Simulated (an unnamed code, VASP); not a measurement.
**Two plane-wave programs on AgBr**

Contents of INCAR:

```
SYSTEM = AgBr
PREC = Accurate
ENCUT = 520
EDIFF = 1E-7
ISMEAR = -1
SIGMA = 0.05
LREAL = .False.
LASPH = .True.
NELM = 100
ALGO = Normal
ISIF = 2
LWAVE = .False.
LCHARG = .False.
GGA = PS
NBANDS = 16
```

Contents of KPOINTS:

```
regular mesh
0
Gamma
  8 8 8
  0 0 0
```

The input POSCAR:

```
AgBr
1.0
    0.0000000000      2.8891581698      2.8891581698
    2.8891581698      0.0000000000      2.8891581698
    2.8891581698      2.8891581698      0.0000000000
Ag Br
1 1
Direct
    0.0000000000      0.0000000000      0.0000000000
    0.5000000000      0.5000000000      0.5000000000
```

File input.yaml:

```yaml
crystal:
  lattice:
    - [0.0, 2.8891581698, 2.8891581698]
    - [2.8891581698, 0.0, 2.8891581698]
    - [2.8891581698, 2.8891581698, 0.0]
  atoms:
    - { symbol: Ag, position: [0.0, 0.0, 0.0] }
    - { symbol: Br, position: [0.5, 0.5, 0.5] }
hamiltonian:
  xc: pbesol
  pseudopotentials: { kind: paw }
kpoints:
  mp_grid: { grid: [8, 8, 8] }
scf:
  occupations: { method: fermi_dirac, width: 0.05 }
output:
  forces: true
  stress: true
  eigenvalues: true
  write_density: true
  write_potential: true
  elf: true
  volumetric_format: npy
```

Change from the starting cell: volume scaled by 1.02.

Alike in both runs: task single point; functional PBEsol; k mesh 8 × 8 × 8; occupations fermi-dirac, width 0.05 eV; no spin polarisation.

```csv
,VASP,unnamed code
version,VASP 6.6.1,unnamed code
potentials or method,"VASP PAW PBE potentials, release 64 (Ag, Br)",unnamed-code PAW
plane-wave cutoff (eV),520,420
valence electrons in the cell,18,26
```

```tsv
	VASP	unnamed code	unnamed code less VASP
gap on the k mesh at the Fermi level (eV)	0.51	0.51	0.000
least direct gap on the mesh (eV)	2.39	2.39	+0.001
pressure (GPa)	-2.5	-2.5	+0.04
```

The two sets of potentials don't hold the same shells in valence.

Caveats: the PAW data sets were made with another functional, which shifts forces and pressure a little (VASP); the PAW data sets come from PBE, with cores solved anew for the run's functional, which leaves a small shift of forces and pressure (unnamed code). A k mesh can miss the band edges.

Cost of the runs:

|  | VASP | unnamed code |
| --- | --- | --- |
| wall time | not given | 1.1 s |
| run on | 1 core | 2 threads |
| processor | Intel Xeon Platinum 8375C (Ice Lake) | Arm Neoverse V1 |
| launch command | `mpirun -np 1 vasp_std > vasp.out` | `dft run input.yaml --threads 2 --pin off --max-ram 5120MiB --backend cpu --events-out ev --progress --plain --runs-dir out` |

Each run was timed once on a shared host, so it is rough. A time includes anything else that the run computed. The unnamed code was a development build.
